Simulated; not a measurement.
## Ideal shear of a crystal plane in GaAgS2

Level of theory: DFT PBEsol, scalar-relativistic, plane waves, PAW. Settings: plane waves to 420 eV, k-mesh 5×5×3 (Γ-centred), Gaussian smearing 0.05 eV. No spin polarisation. Energies are free energies at this smearing, counted from the undisturbed cell; pressure is positive in compression.

Reference structure (relaxed at this level; it needn't be the usual structure):

```xyz
16
Lattice="-5.6514 0.0000 0.0000 0.0000 -5.6514 0.0000 0.0000 0.0000 10.4974" Properties=species:S:1:pos:R:3 pbc="T T T"
Ga   -2.8257   -2.8257    9.8413
Ga    0.0000    0.0000    4.5926
Ga    0.0000   -2.8257    7.2170
Ga   -2.8257    0.0000    1.9683
Ag    0.0000    0.0000    9.8413
Ag   -2.8257   -2.8257    4.5926
Ag   -2.8257    0.0000    7.2170
Ag    0.0000   -2.8257    1.9683
S    -1.2335   -1.4128    5.9048
S    -4.0592   -4.2385    0.6561
S    -1.4128   -4.4179    3.2804
S    -4.2385   -1.5922    8.5292
S    -1.5922   -1.4128    0.6561
S    -4.4179   -4.2385    5.9048
S    -1.4128   -4.0592    8.5292
S    -4.2385   -1.2335    3.2804
```

The cut lies on the cell's a–b face, a (0 0 1) plane (indices in the standard cell, whose axes needn't be the Cartesian ones shown) of area 31.94 Å², between layers 1.31 Å apart. Vector c is tilted by f times 0·a + 1·b (length 5.651 Å) with the atoms' Cartesian places fixed: one unrelaxed fault a cell. The traction is dγ/du, the slope of γ against the slip u in Å. Some rows repeat others by symmetry and weren't run.

| f | γ (mJ/m²) | traction (GPa) |
| --- | --- | --- |
| 0.0000 | 0 | 0.0 |
| 0.1000 | 640 | 21.2 |
| 0.2000 | 1989 | 20.9 |
| 0.3000 | 2549 | -1.0 |
| 0.4000 | 2298 | -3.9 |
| 0.5000 | 2229 | 0.0 |
| 0.6000 | 2298 | 3.9 |
| 0.7000 | 2549 | 1.0 |
| 0.8000 | 1989 | -20.9 |
| 0.9000 | 640 | -21.2 |

Problem. Read off the first barrier and the stress needed to climb it, and compare with Frenkel's sinusoid.

Solution. The first sampled maximum lies at f = 0.300, a slip of 1.70 Å, with γ ≈ 2549 mJ/m², which stands in for the unstable fault energy γ_us, and the steepest sampled slope before it is 21.2 GPa. A sinusoid γ = γ_us sin²(πu/λ) with its maximum there has λ = 3.39 Å and a largest slope πγ_us/λ = 23.6 GPa (1 mJ/m² per Å = 0.01 GPa). The stand-in is too high: the stress and forces give a traction of 48.3 GPa across the line at this point, so it is no saddle, and slip that bends off the line crosses lower.

Problem. Is there a metastable fault on this line?

Solution. The samples dip to a local minimum of 2229 mJ/m² at f = 0.500. If it survives relaxation and slip across the line, it is a planar fault that lets a dislocation split into partials, more widely the lower its energy (an antiphase boundary, where the slip puts unlike atoms in each other's places).

The cut is rigid; relaxing the faces lowers these energies and usually the stresses.

Cost: 6 runs of about 8.5 core-minutes in all, on Intel Xeon Platinum 8581C (Emerald Rapids) (shared hosts).